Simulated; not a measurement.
# Se vacancy in MoSe2, part 2 of 3

What does a Se vacancy cost in MoSe2, and how do its neighbours move? It is set in a cell of 42 host atoms, in the charges 0, -1.

DFT PBE+D3(BJ), scalar-relativistic, plane waves, PAW. Earlier steps stand in the parts before.

**7. More of the same log: Se vacancy (site f), charge -1, atoms relaxed at the host's cell**

The COD entry's cell or inner coordinates are ideal or old and differ from later refinements, so a difference from it is no clean test against experiment.

The log, continued:

```text
  atom  15  Se    -0.00065781    -0.00045761    -0.00092852
  atom  16  Se    -0.00234217    -0.00171511     0.00077846
  atom  17  Se    -0.00150264     0.00178084     0.00033176
  atom  18  Se     0.00157175    -0.00091495     0.00082967
  atom  19  Se    -0.00054917     0.00095347     0.00048109
  atom  20  Se     0.00034130    -0.00035325     0.00035200
  atom  21  Se     0.00008016    -0.00018874    -0.00058198
  atom  22  Se     0.00002208     0.00007507    -0.00054783
  atom  23  Se     0.00049284    -0.00039243    -0.00016337
  atom  24  Se    -0.00004751     0.00011317     0.00021066
  atom  25  Se     0.00017549     0.00027391    -0.00039937
  atom  26  Se     0.00079347     0.00031483    -0.00038000
  atom  27  Se     0.00026122     0.00060210    -0.00032386
  atom  28  Se     0.00114151    -0.00236645    -0.00027130
  atom  29  Se     0.00278734    -0.00031491     0.00099610
  atom  30  Se    -0.00251889    -0.00143112     0.00104388
  atom  31  Se    -0.00053782     0.00157201     0.00166393
  atom  32  Se     0.00236516    -0.00283618     0.00055972
  atom  33  Se     0.00134214    -0.00015165    -0.00111577
  atom  34  Se    -0.00196902    -0.00131964     0.00223990
  atom  35  Se    -0.00014190     0.00010607     0.00097557
  atom  36  Se     0.00011068     0.00008368     0.00046854
  atom  37  Se     0.00002486    -0.00014280     0.00036383
  atom  38  Se     0.00014291    -0.00021032     0.00004702
  atom  39  Se     0.00030640     0.00026788     0.00057067
  atom  40  Se    -0.00008616    -0.00027001    -0.00074237
  atom  41  Se     0.00028434     0.00056142     0.00023830
  max |Σ_I F_I| component: 1.40e-5 eV/Å
--- Charged-cell corrections in eV (Makov–Payne, q = -1.000 e, ε = [17.617, 17.617, 9.031]) ---
  F (periodic)     = -217080.645180  (uncorrected; the corrections below are reported, never added to it)
  E_corr1          = +0.114114  (monopole, q²α_M/2ε̄L, of the cell on which ε is isotropic)
  F Makov-Payne    = -217080.531066  (F + E_corr1; no measured alignment; for a localised charge, not one spread in a band: unchecked)
  no potential alignment in this run, which stands beside a crystal: run the host's input off dft write-host-input, and read the two finished runs by dft place-levels (neither reads a slab, a wire or a sheet, whose cell leaves a vacuum)
--- Band table (eV; the first three rows and the last of 16) ---
  k-point 0 ↑: bands = ["-48.8678", "-48.8468", "-48.8467", "-48.8465", "-48.8464", "-48.8463", "-48.8406", "-48.5381", "-48.5284", "-48.5282", "-48.4645", "-48.4253", "-48.4132", "-48.4123", "-35.4953", "-35.4952", "-35.4949", "-35.4942", "-35.4941", "-35.4926", "-35.4926", "-35.4925", "-35.4916", "-35.4915", "-35.4911", "-35.4910", "-35.4909", "-35.4908", "-35.4898", "-35.4898", "-35.4884", "-35.4880", "-35.4879", "-35.4877", "-35.4851", "-35.4851", "-35.4772", "-35.4765", "-35.4765", "-35.4755", "-35.4754", "-35.4741", "-35.4625", "-35.4623", "-35.4622", "-35.4618", "-35.4614", "-35.4613", "-35.4600", "-35.4599", "-35.4580", "-35.4579", "-35.4578", "-35.4575", "-35.4574", "-35.4573", "-35.4569", "-35.4567", "-35.4565", "-35.4565", "-35.4561", "-35.4559", "-35.4526", "-35.4526", "-35.4466", "-35.4457", "-35.4455", "-35.4434", "-35.4423", "-35.4418", "-35.4417", "-35.4415", "-35.4413", "-35.4412", "-35.4411", "-35.4409", "-35.4408", "-35.4401", "-35.4396", "-35.4394", "-35.4360", "-35.4249", "-35.4240", "-35.4239", "-35.2481", "-35.2479", "-35.2466", "-35.2463", "-35.2432", "-35.2422", "-35.2326", "-35.2316", "-35.2310", "-35.2302", "-35.2282", "-35.2271", "-35.2147", "-35.2139", "-35.2100", "-35.2082", "-35.2076", "-35.2037", "-35.1991", "-35.1986", "-35.1953", "-35.1936", "-35.1926", "-35.1920", "-35.1916", "-35.1888", "-35.1884", "-35.1777", "-35.1771", "-35.1740", "-35.1431", "-35.1429", "-35.1429", "-35.1402", "-35.1398", "-35.1393", "-35.1388", "-35.1387", "-35.1380", "-35.1367", "-35.1363", "-35.1360", "-35.1171", "-35.1170", "-35.1169", "-35.1135", "-35.1126", "-35.1125", "-35.1053", "-35.1053", "-35.1051", "-35.1036", "-35.1027", "-35.1023", "-35.0967", "-35.0961", "-35.0960", "-35.0929", "-35.0920", "-35.0916", "-35.0689", "-35.0687", "-35.0398", "-35.0395", "-35.0221", "-23.0556", "-23.0548", "-23.0547", "-23.0547", "-23.0540", "-23.0540", "-23.0337", "-22.9810", "-22.9809", "-22.9805", "-22.9804", "-22.9803", "-22.9759", "-22.9144", "-22.9141", "-22.9140", "-22.9120", "-22.9107", "-22.9107", "-22.8345", "-22.8344", "-22.7387", "-22.7190", "-22.7179", "-22.6902", "-22.6895", "-22.6786", "-22.6508", "-22.6504", "-22.6210", "-22.5941", "-22.5724", "-22.5656", "-22.5654", "-22.5512", "-22.5442", "-22.5437", "-22.5272", "-22.5234", "-22.5231", "-22.3936", "-22.3923", "-2.5032", "-1.9529", "-1.5696", "-0.9407", "-0.9403", "-0.9367", "-0.9365", "-0.9350", "-0.9273", "-0.8876", "-0.6428", "-0.6423", "-0.6365", "-0.6362", "-0.6352", "-0.6248", "-0.5736", "-0.5723", "-0.5407", "-0.5399", "-0.5139", "-0.3365", "-0.2441", "-0.2437", "-0.1879", "-0.1875", "-0.1387", "5.9068", "6.7370", "6.7444", "6.7446", "6.7652", "6.7653", "6.7905", "7.1203", "7.2081", "7.2127", "7.2139", "7.2895", "7.3392", "7.3399", "7.4608", "7.4745", "7.4747", "7.4834", "7.4975", "7.4978", "7.7435", "7.8326", "7.8334", "7.8687", "7.9412", "7.9426", "7.9746", "7.9850", "7.9864", "8.1011", "8.3218", "8.3231", "8.6200", "8.6493", "8.6501", "8.6682", "8.6910", "8.6918", "8.7060", "8.7063", "8.7272", "8.8309", "8.8659", "8.8664", "9.2087", "9.3188", "9.3205", "9.3396", "9.5818", "9.5833", "9.6462", "9.8145", "9.8146", "9.8495", "9.8766", "9.8819", "9.8822", "9.9010", "9.9015", "10.1580", "10.1598", "10.1883", "10.3391", "10.3398", "10.3585", "10.3701", "10.3704", "10.3803", "10.3908", "10.3926", "10.4417", "10.6242", "10.6256", "10.7674", "10.7710", "10.8138", "10.8138", "10.8620", "11.0192", "11.0211", "11.2347", "11.3168", "11.3286", "11.3290", "11.3369", "11.3374", "11.3395", "11.4133", "11.5225", "11.5327", "11.5824", "11.7073", "11.7167", "11.7240", "12.2601", "12.4899", "13.2709", "13.2820", "13.4184", "13.4188", "13.4697", "13.5880", "13.5937", "13.5983", "14.1713", "14.1742", "14.1748", "14.1871", "14.1876", "14.2033", "14.3036", "14.4129", "14.4139", "14.4391", "14.4401", "14.4447", "14.4801", "14.4807", "14.5078", "14.5083", "14.5093", "14.5894", "14.6646", "14.6675", "14.7000", "14.8060", "14.8134", "14.8138", "14.8542", "14.8557", "15.0335", "15.0338", "15.2504", "15.2515", "15.3935", "15.3948", "15.4076", "15.5022", "15.5041", "15.5598", "15.6116", "15.6141", "15.6611", "15.6622", "15.6630", "16.0311", "16.5488", "16.5530", "16.7271", "16.7289", "16.7458", "17.3318", "18.0114", "18.4434", "18.5606", "18.5840", "18.5849", "18.7046", "18.7054", "18.9165"]
[... 3 lines left out ...]
--- Relaxed structure (5 steps of the walk, 3 accepted, 0 SCFs on fresh bases) ---
  F+E_penalty+E_count = -217080.64517952 eV   max|allowed force component| = 8.618e-3 eV/Å
  atoms:
    - { symbol: Mo, position: [0.9516710840120219, 0.18980093444428497, 0.2494232444890722] }
    - { symbol: Mo, position: [0.6663670185108395, 0.3327425726181965, 0.2504234203598015] }
    - { symbol: Mo, position: [0.379830080683089, 0.4750436865551734, 0.2504160073241166] }
    - { symbol: Mo, position: [0.09436811412711675, 0.6180470319916556, 0.2504280964528331] }
    - { symbol: Mo, position: [0.8087028468748291, 0.7615928425587148, 0.2504185686047718] }
    - { symbol: Mo, position: [0.5233900870770171, 0.9042497558943933, 0.25043727428219553] }
    - { symbol: Mo, position: [0.23718090426311647, 0.047113939966373905, 0.25042864716019325] }
    - { symbol: Mo, position: [0.1819680315464936, 0.23586785696811985, 0.7522032682328453] }
    - { symbol: Mo, position: [0.9063399516275289, 0.37493278838818367, 0.752387664342174] }
    - { symbol: Mo, position: [0.6185456538785598, 0.5233577251760161, 0.7471472458421756] }
    - { symbol: Mo, position: [0.331433692007696, 0.6638036555533592, 0.7487956953459242] }
    - { symbol: Mo, position: [0.04602219660142956, 0.8103409727712758, 0.7488080179207055] }
    - { symbol: Mo, position: [0.767591905520115, 0.9593815377135781, 0.7523647286437976] }
    - { symbol: Mo, position: [0.47799898618147074, 0.09581615250372538, 0.7487529021064327] }
    - { symbol: Se, position: [0.674317547375594, 0.330446543440097, 0.6176284222614357] }
    - { symbol: Se, position: [0.3699062275186312, 0.4677643759318756, 0.61752490807352] }
    - { symbol: Se, position: [0.09195746584843327, 0.611272637824071, 0.6185010145860272] }
    - { symbol: Se, position: [0.8115559858735045, 0.7718444273290038, 0.6174871781083543] }
    - { symbol: Se, position: [0.530898784636547, 0.9088193557943409, 0.6186396866055317] }
    - { symbol: Se, position: [0.2329697597777961, 0.05002444394252824, 0.6185560706804937] }
    - { symbol: Se, position: [0.190255008208654, 0.23753214254317348, 0.11825832459293902] }
    - { symbol: Se, position: [0.9039116027490932, 0.3806751741485104, 0.11828185372440919] }
    - { symbol: Se, position: [0.6182945703424886, 0.5231245385864813, 0.11881379563235153] }
    - { symbol: Se, position: [0.33267679820732304, 0.6660150676750063, 0.11873146725199812] }
    - { symbol: Se, position: [0.046844249976245644, 0.8087862797756947, 0.11873864142014477] }
    - { symbol: Se, position: [0.7607636191494183, 0.9511877839592946, 0.11828142172242401] }
    - { symbol: Se, position: [0.4754312717750166, 0.09459754062800213, 0.11874067788156752] }
    - { symbol: Se, position: [0.9517708661763041, 0.19004472003533524, 0.8853612678150702] }
    - { symbol: Se, position: [0.667826108616083, 0.33509847186597813, 0.8798581902214939] }
    - { symbol: Se, position: [0.3808977070230623, 0.47385785387797297, 0.8798247063447082] }
    - { symbol: Se, position: [0.09302718280893162, 0.6181458225445315, 0.8804927028642213] }
    - { symbol: Se, position: [0.8066564200290801, 0.760790840419176, 0.879954044369711] }
    - { symbol: Se, position: [0.5239098630461344, 0.9030788845388955, 0.8803705173668875] }
    - { symbol: Se, position: [0.23879618546085066, 0.04914501763737107, 0.8803212375634204] }
    - { symbol: Se, position: [0.18863532565591581, 0.2370634220488423, 0.3820160827780454] }
    - { symbol: Se, position: [0.9043893553605058, 0.3795203300314303, 0.3820023068808173] }
    - { symbol: Se, position: [0.618304454073121, 0.5231352230209372, 0.38214576825991947] }
    - { symbol: Se, position: [0.3325664943795047, 0.6658437466905492, 0.3820737878008569] }
    - { symbol: Se, position: [0.046773890348288355, 0.8088736795858414, 0.38206647165846913] }
    - { symbol: Se, position: [0.7619348928002712, 0.9528257732867613, 0.3820074101660835] }
    - { symbol: Se, position: [0.4755887734718805, 0.09466662643525012, 0.3820805189620603] }
--- Löwdin populations: 41 sites ---
  site symbol       q [e]    m [muB]
     0     Mo     13.7885     0.0203
     1     Mo     13.7875     0.0094
     2     Mo     13.7875     0.0093
     3     Mo     13.7879     0.0104
     4     Mo     13.7875     0.0094
     5     Mo     13.7878     0.0099
     6     Mo     13.7879     0.0109
     7     Mo     13.8127     0.2806
     8     Mo     13.8133     0.3002
     9     Mo     13.8045    -0.0040
    10     Mo     13.7942    -0.0182
    11     Mo     13.7943    -0.0176
    12     Mo     13.8130     0.2957
    13     Mo     13.7939    -0.0176
    14     Se     16.0840     0.0034
    15     Se     16.0844     0.0042
    16     Se     16.0834     0.0068
    17     Se     16.0841     0.0038
    18     Se     16.0838     0.0063
    19     Se     16.0835     0.0064
    20     Se     16.0401     0.0011
    21     Se     16.0401     0.0010
    22     Se     16.0431     0.0017
    23     Se     16.0423     0.0011
    24     Se     16.0424     0.0012
    25     Se     16.0401     0.0010
    26     Se     16.0422     0.0011
    27     Se     16.0609    -0.0128
    28     Se     16.0539     0.0082
    29     Se     16.0530     0.0082
    30     Se     16.0621     0.0069
    31     Se     16.0525     0.0075
    32     Se     16.0635     0.0077
    33     Se     16.0625     0.0078
    34     Se     16.0386     0.0028
    35     Se     16.0386     0.0027
    36     Se     16.0392     0.0007
    37     Se     16.0366     0.0007
    38     Se     16.0367     0.0008
    39     Se     16.0386     0.0026
    40     Se     16.0369     0.0008
  spilling = 0.003803 (of n_electrons = 629.000000)
```

Wall time 4.3 min (8 threads of Intel Xeon 6975P-C (Granite Rapids), shared host); peak memory 11 GiB.

Step by step:

| step | energy from step 1 (eV/cell) | largest force component (eV/Å) |
| --- | --- | --- |
| 1 | 0.0000 | 0.3958 |
| 2x | 0.0076 | 0.3749 |
| 3 | -0.0165 | 0.0193 |
| 4x | -0.0093 | 0.0371 |
| 5 | -0.0169 | 0.0086 |

Step 1 is the start. 2 steps were tried and not accepted (2, 4; marked x where the table lists them).

The atom that moved most is Mo8, by 0.04 Å.

The cell's moment is 1.00 μB; within the atoms' spheres the largest parts sit on Mo9 (0.22), Mo13 (0.22), Mo8 (0.21).

The maps below use the cell's axes, with the origin moved to put the defect at the centre.

Density in a lattice plane of the grid's cell (edges 8.67 and 12.73 Å, at 0.508 of the third edge), which holds Mo and Se.

Values in e/Å³, 12 rows by 8 columns:
```
 0.17  0.19  0.04  0.06  0.05  0.21  0.42  0.06
 0.05  0.11  0.05  0.14  0.71  0.13  0.07  0.11
 0.16  0.45  0.15  0.44 35.39  0.46  0.26  0.41
 0.44  0.69  0.16  0.25  0.40  1.00  2.40  0.22
 0.46  0.73  0.17  0.17  0.15  0.81  2.07  0.22
 0.15  0.48  0.18  0.04  0.04  0.06  0.26  0.40
 0.05  0.13  0.06  0.01  0.01  0.02  0.07  0.11
 0.17  0.20  0.04  0.05  0.03  0.21  0.42  0.05
 0.63  0.82  0.11  0.19  0.16  1.00  6.96  0.18
 0.26  0.44  0.16  0.32  4.45  0.44  0.40  0.29
 0.26  0.44  0.16  0.33  4.61  0.44  0.41  0.29
 0.64  0.82  0.11  0.19  0.16  0.96  7.25  0.18
```
Columns run along the first of these edges and rows up along the second, over one cell in 8 and 12 even steps from the bottom left corner. Atoms in the plane (fractional): Mo at (0.50, 0.12), Se at (0.50, 0.76).

ELF in the same plane.

Ten even steps from '0' (0.01) to '9' (0.84):
```
8994011103999813
4641000000488300
0011003898200121
0476207989712674
2686217617825775
1355225878433564
3642433442588332
3642434453688232
1355323574123563
2687411343126775
0476300000014674
0012000000000120
4640000001798300
8994012104999813
8895123325956834
7873122243888723
4222232877233222
4222232877233222
7873122243788723
8895123325956834
```
Columns run along the first of these edges and rows up along the second, over one cell in 16 and 20 even steps from the bottom left corner. Atoms in the plane (fractional): Mo at (0.50, 0.12), Se at (0.50, 0.76).

Both are smooth fields of the valence electrons: close to the nuclei they are not physical.

Spin density (up less down) in a lattice plane of the grid's cell (edges 8.67 and 12.73 Å, at 0.508 of the third edge), which holds Mo and Se.

Ten even steps from ' ' (0.00 e/Å³) to '@' (0.06 e/Å³):
```
                                
                                
                                
                                
                                
                      ..--..    
                    ::####--    
            ....  ..@@%%@@..    
            ..    ..====        
                    ....        
                                
                                
                                
                                
                                
                                
              ..  ..            
              ..  ..            
                                
                                
```
Columns run along the first of these edges and rows up along the second, over one cell in 16 and 20 even steps from the bottom left corner. Atoms in the plane (fractional): Mo at (0.50, 0.12), Se at (0.50, 0.76).

The highest ELF values outside the cores: 0.89 beside Se, off the lines to its neighbours, 0.9 Å from Se; 0.80 on the Se–Mo line, 0.9 Å from Se; 0.79 in the shell around Se, 0.8 Å from Se.

**8. Charge -1, second spin start**

From the relaxed positions the run starts again with a total moment of 3 μB; the lower of the two states is kept.

File input.yaml:

```yaml
crystal:
  lattice:
    - [6.5534028956, -5.6754133888, 0.0]
    - [1.6383507239, 8.5131200832, 0.0]
    - [0.0, 0.0, 12.7315167031]
  atoms:
    - { symbol: Mo, position: [0.951671084, 0.1898009344, 0.2494232445] }
    - { symbol: Mo, position: [0.6663670185, 0.3327425726, 0.2504234204] }
    - { symbol: Mo, position: [0.3798300807, 0.4750436866, 0.2504160073] }
    - { symbol: Mo, position: [0.0943681141, 0.618047032, 0.2504280965] }
    - { symbol: Mo, position: [0.8087028469, 0.7615928426, 0.2504185686] }
    - { symbol: Mo, position: [0.5233900871, 0.9042497559, 0.2504372743] }
    - { symbol: Mo, position: [0.2371809043, 0.04711394, 0.2504286472] }
    - { symbol: Mo, position: [0.1819680315, 0.235867857, 0.7522032682], spin: 1.0 }
    - { symbol: Mo, position: [0.9063399516, 0.3749327884, 0.7523876643], spin: 1.0 }
    - { symbol: Mo, position: [0.6185456539, 0.5233577252, 0.7471472458] }
    - { symbol: Mo, position: [0.331433692, 0.6638036556, 0.7487956953] }
    - { symbol: Mo, position: [0.0460221966, 0.8103409728, 0.7488080179] }
    - { symbol: Mo, position: [0.7675919055, 0.9593815377, 0.7523647286], spin: 1.0 }
    - { symbol: Mo, position: [0.4779989862, 0.0958161525, 0.7487529021] }
    - { symbol: Se, position: [0.6743175474, 0.3304465434, 0.6176284223] }
    - { symbol: Se, position: [0.3699062275, 0.4677643759, 0.6175249081] }
    - { symbol: Se, position: [0.0919574658, 0.6112726378, 0.6185010146] }
    - { symbol: Se, position: [0.8115559859, 0.7718444273, 0.6174871781] }
    - { symbol: Se, position: [0.5308987846, 0.9088193558, 0.6186396866] }
    - { symbol: Se, position: [0.2329697598, 0.0500244439, 0.6185560707] }
    - { symbol: Se, position: [0.1902550082, 0.2375321425, 0.1182583246] }
    - { symbol: Se, position: [0.9039116027, 0.3806751741, 0.1182818537] }
    - { symbol: Se, position: [0.6182945703, 0.5231245386, 0.1188137956] }
    - { symbol: Se, position: [0.3326767982, 0.6660150677, 0.1187314673] }
    - { symbol: Se, position: [0.04684425, 0.8087862798, 0.1187386414] }
    - { symbol: Se, position: [0.7607636191, 0.951187784, 0.1182814217] }
    - { symbol: Se, position: [0.4754312718, 0.0945975406, 0.1187406779] }
    - { symbol: Se, position: [0.9517708662, 0.19004472, 0.8853612678] }
    - { symbol: Se, position: [0.6678261086, 0.3350984719, 0.8798581902] }
    - { symbol: Se, position: [0.380897707, 0.4738578539, 0.8798247063] }
    - { symbol: Se, position: [0.0930271828, 0.6181458225, 0.8804927029] }
    - { symbol: Se, position: [0.80665642, 0.7607908404, 0.8799540444] }
    - { symbol: Se, position: [0.523909863, 0.9030788845, 0.8803705174] }
    - { symbol: Se, position: [0.2387961855, 0.0491450176, 0.8803212376] }
    - { symbol: Se, position: [0.1886353257, 0.237063422, 0.3820160828] }
    - { symbol: Se, position: [0.9043893554, 0.37952033, 0.3820023069] }
    - { symbol: Se, position: [0.6183044541, 0.523135223, 0.3821457683] }
    - { symbol: Se, position: [0.3325664944, 0.6658437467, 0.3820737878] }
    - { symbol: Se, position: [0.0467738903, 0.8088736796, 0.3820664717] }
    - { symbol: Se, position: [0.7619348928, 0.9528257733, 0.3820074102] }
    - { symbol: Se, position: [0.4755887735, 0.0946666264, 0.382080519] }
  host:
    lattice:
      - [3.2767014478, 0.0, 0.0]
      - [-1.6383507239, 2.8377066944, 0.0]
      - [0.0, 0.0, 12.7315167031]
    atoms:
      - { symbol: Mo, position: [0.3333333333, 0.6666666667, 0.25] }
      - { symbol: Mo, position: [0.6666666667, 0.3333333333, 0.75] }
      - { symbol: Se, position: [0.3333333333, 0.6666666667, 0.618494776] }
      - { symbol: Se, position: [0.6666666667, 0.3333333333, 0.118494776] }
      - { symbol: Se, position: [0.3333333333, 0.6666666667, 0.881505224] }
      - { symbol: Se, position: [0.6666666667, 0.3333333333, 0.381505224] }
total_charge: -1
basis:
  ecutwfc: 420
  xc_grid: 2
kpoints:
  mp_grid: { grid: [2, 2, 2], shift: [0.0, 0.0, 0.0] }
hamiltonian:
  xc: pbe
  dispersion: d3bj
scf:
  occupations: { method: gaussian, width: 0.01 }
output:
  forces: true
  stress: false
  eigenvalues: true
  populations: true
  charged_corrections:
    defect_position: [0.95238095, 0.19047619, 0.61849478]
    epsilon: [[17.6174, 0.0, 0.0], [0.0, 17.6174, 0.0], [0.0, 0.0, 9.031]]
  write_density: true
  write_potential: true
  elf: true
  volumetric_format: npy
magnetization:
  spin_polarized: true
relax:
  adjacent_minimum: "off"
  f_tol: 0.025
  max_steps: 60
```

The run is started by

```
$ dft run input.yaml --threads 8 --pin off --max-ram 22528MiB --backend cpu --events-out ev --progress --plain --runs-dir out
```

Standard output, cut to the lines that bear on the results:

```text
Warning: RAYON_NUM_THREADS=8 ignored (pool sized by the plan → 8); use --threads N
[...]
[... 4 set-up lines as earlier in the session ...]
[...]
Crystal: 41 atoms, lattice volume = 828.672 Å³
[...]
Fermi energy:    13.305354 eV
[...]
--- Forces (eV/Å), atoms counted from 1 ---
  atom   1  Mo     0.00027621     0.00083797     0.00032930
  atom   2  Mo     0.00104164    -0.00076620    -0.00014562
  atom   3  Mo     0.00082943     0.00056059     0.00003181
  atom   4  Mo    -0.00038457     0.00029965    -0.00006533
  atom   5  Mo    -0.00043967     0.00023038    -0.00001590
  atom   6  Mo     0.00066562     0.00011294    -0.00026713
  atom   7  Mo     0.00083932    -0.00082949     0.00024990
  atom   8  Mo     0.00386532     0.00408244     0.00071676
[...]
```

**9. More of the same log: Se vacancy (site f), charge -1, atoms relaxed at the host's cell, started again with a moment of 3 muB**

The log, continued, cut to the lines that bear on the results:

```text
  atom  14  Mo     0.00017218    -0.00181995     0.00010796
  atom  15  Se    -0.00064553    -0.00045534    -0.00091030
  atom  16  Se    -0.00235558    -0.00173330     0.00080382
  atom  17  Se    -0.00151393     0.00177617     0.00033476
  atom  18  Se     0.00156075    -0.00091415     0.00084016
  atom  19  Se    -0.00054562     0.00095071     0.00047938
  atom  20  Se     0.00033984    -0.00032735     0.00036448
[...]
  F Makov-Payne    = -217080.531066  (F + E_corr1; no measured alignment; for a localised charge, not one spread in a band: unchecked)
  no potential alignment in this run, which stands beside a crystal: run the host's input off dft write-host-input, and read the two finished runs by dft place-levels (neither reads a slab, a wire or a sheet, whose cell leaves a vacuum)
--- Band table (eV; the first three rows and the last of 16) ---
[...]
```

[end of part 2 of 3]
